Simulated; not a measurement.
Structure relaxation of Cs2Ni3S4

Theory: DFT PBE, scalar-relativistic, plane waves, PAW. Cutoff 420 eV, Γ-centred k mesh, Gaussian smearing, no spin polarisation in the final step.

This is the end of a relaxation of cell and atoms.

```xyz
9
Lattice="0.0000 5.0694 7.6792 2.9790 0.0000 7.6792 2.9790 5.0694 0.0000" Properties=species:S:1:pos:R:3 pbc="T T T"
Cs    2.9790    5.0694   10.0991
Cs    2.9790    5.0694    5.2593
Ni    0.0000    0.0000    0.0000
Ni    1.4895    2.5347    0.0000
Ni    1.4895    2.5347    7.6792
S     2.9790    1.6979    6.2604
S     2.9790    1.6979    9.0980
S     2.9790    8.4409    6.2604
S     2.9790    8.4409    9.0980
```

Energies over the elements count from the elements' standard structures at the same level, with no empirical corrections.

Question: What space group does it have?

Answer: Fmmm (No. 69). Conventional cell: a = 5.958 Å, b = 10.139 Å, c = 15.358 Å. Cs is coordinated by 6 S at 3.52–3.57 Å, 6 Ni at 3.81–3.84 Å, 2 Cs at 4.12 Å and 2 S at 4.20 Å (next Cs at 4.84 Å); Ni on Wyckoff site a (1 atom of the primitive cell) has 4 S at 2.21 Å; Ni on Wyckoff site e (2 atoms of the primitive cell) is coordinated by 4 S at 2.22 Å; S has 3 Ni at 2.21–2.22 Å.

Question: How far does it lie from the elements in energy?

Answer: -0.758 eV/atom.

Question: Is it a metal?

Answer: No, the gap on the 6×6×6 mesh is 0.90 eV.

The final run used a 6×6×6 mesh on its 9-atom cell and 0.02 eV smearing.

Cost: 2 runs of about 7.9 core-minutes in all, on Arm Neoverse V1 (shared hosts).